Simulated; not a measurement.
LaZn, one cell by several methods

```xyz
2
Lattice="3.8126 0.0000 0.0000 0.0000 3.8126 0.0000 0.0000 0.0000 3.7562" Properties=species:S:1:pos:R:3 pbc="T T T"
La    0.0000    0.0000    0.0000
Zn    1.9063    1.9063    1.8781
```

Atom numbers follow the list: La1, Zn2.

Structure from Materials Project entry mp-2615 (possibly hypothetical), not relaxed further. The listed cell was then made from it by scaling, straining or moving an atom.

Spin–orbit coupling is left out, though it moves levels of the heavy atoms by tenths of an eV or more.

Levels of theory: DFT, PBE, PAW with the program's default frozen-core files, scalar-relativistic; DFT, PBE, all-electron PAW with datasets made for the crystal, scalar-relativistic; DFT, PBE, all-electron LAPW, scalar-relativistic.

For PAW: a Γ-centred 9×9×9 k mesh, Fermi–Dirac smearing of 0.08 eV, cutoff 420 eV, no spin polarisation. The crystal-made all-electron datasets (AE datasets) take a cutoff of 260 eV at this cell. LAPW targets a basis error of 0.5 meV/atom. The runs share mesh, smearing and spin set-up. Plane-wave (PAW) pressures include the program's estimate of the Pulay term.

Stress and pressure are positive in compression.

The change that made this cell: x and y strained by +1.5 %, z held.

No spin–orbit coupling: at heavy atoms the gradients can be off by tens of per cent for that reason.

In a metal, gradients converge slowly with the k mesh: the values move by tens of per cent from one mesh to another, at times in sign, so only the comparison on one mesh counts.

```csv
quantity,PAW,AE datasets,LAPW
pressure (GPa),-0.93,-0.91,-0.91
stress xx (GPa),-1.07,-1.06,-1.06
stress zz (GPa),-0.63,-0.62,-0.62
field gradient Vzz at La1 (10²¹ V/m²),0.91,0.90,–
```

PAW's pressure differs from the LAPW value by -0.02 GPa.

Run times: 3 timed runs behind this (inputs of 2 atoms) took 6.1 to 23 s of wall time each, on one thread (processor not recorded). The program was a development build.
